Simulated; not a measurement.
Crystal: TaCuN2.

```xyz
4
Lattice="1.5680 0.9053 5.8127 -1.5680 0.9053 5.8127 0.0000 -1.8106 5.8127" Properties=species:S:1:pos:R:3 pbc="T T T"
Ta    0.0000    0.0000    8.7190
Cu    0.0000    0.0000    0.0000
N     0.0000    0.0000   15.3629
N     0.0000    0.0000    2.0751
```

Base run:

- Program: an electronic-structure code
- Functional: r2SCAN
- Potentials or basis: all-electron LAPW, scalar-relativistic
- Cutoff: 415 eV (chosen from the basis error)
- Basis error allowed: 0.002 eV/atom
- k mesh: 10 × 10 × 10
- Occupations: fermi-dirac, width 0.05 eV
- Spin: no spin polarisation

Its results: band gap on the k mesh 1.32 eV, indirect (least direct gap 1.67 eV); pressure 20.7 GPa; largest force 6.693 eV/Å.

Task: After a change of settings the same cell gave: band gap on the k mesh 1.01 eV, indirect (least direct gap 1.43 eV); pressure 24.1 GPa; largest force 6.550 eV/Å. Which change was it?
A. functional from r2SCAN to LDA
B. functional from r2SCAN to PBE
C. functional from r2SCAN to PBEsol

Result: B.

r2SCAN gives the wider gap, since meta-GGAs in the generalised Kohn-Sham scheme recover part of the derivative discontinuity.

Caveats: spin-orbit coupling is left out, which moves the levels of the heavy elements; forces of over 1 eV/Å show positions far from the minimum, so gaps and moduli don't describe the material at rest.

Wall time of the runs with 4 atoms in the input: PBEsol band structure, 35 s; PBE band structure, 40 s; LDA band structure, 44 s; r2SCAN band structure, 45 s. They ran on 2 threads of Intel Xeon 6975P-C (Granite Rapids). Each time covers all that its run computed. The hosts were shared, and the program was a development build.
